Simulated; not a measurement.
Crystal: EuGe2.

```
Eu Ge
1.0
     4.35825    0.00000    0.00000
    -2.17913    3.77436    0.00000
     0.00000    0.00000    4.29063
Eu Ge
1 2
Direct
  0.00000 0.00000 0.00000
  0.33333 0.66667 0.48427
  0.66667 0.33333 0.51573
```

The cell comes from a database or a generator and needn't be the stable form of this composition.

Base run:

```yaml
Program: an electronic-structure code
Functional: r2SCAN
Potentials_or_basis: built-in PAW
Cutoff: "500 eV (not typed: the program's choice for these potentials)"
k_mesh: 5 × 5 × 5
Occupations: fermi-dirac, width 0.05 eV
Spin: collinear spin, ferromagnetic start
Starting_moments: "[7.0, 0.0, 0.0] μB"
```

Its results: band gap on the k mesh none (metal or under the smearing width); pressure 0.2 GPa; net moment 6.88 μB per cell; site moments Eu +6.79; Ge -0.03 μB.

Question: The run is repeated on the same cell with these changes: hubbard terms from none to Eu f U = 2 eV; hubbard projectors from none to ortho-atomic (the default). What comes out?

Answer: Band gap on the k mesh none (metal or under the smearing width); pressure 1.0 GPa; net moment 6.98 μB per cell; site moments Eu +6.86; Ge -0.02 μB.

Caveats: the magnetic or orbital state may not be the lowest; spin-orbit coupling is left out, which moves the levels of the heavy elements; the PAW data sets come from PBE, with cores solved anew for the run's functional, which leaves a small shift of forces and pressure; without U or exact exchange the f levels are misplaced, which can close gaps and shift moments and volumes (some runs).

Run times: of two timed runs behind this (inputs of 3 atoms), the shorter took 17 s of wall time and the longer 20 s, on 2 threads of Intel Xeon Platinum 8488C (Sapphire Rapids). Launch command: `dft run input.yaml --threads 2 --pin off --max-ram 5632MiB --backend cpu --events-out ev --progress --plain --runs-dir out`. The hosts were shared, so the times are rough. The program was a development build.
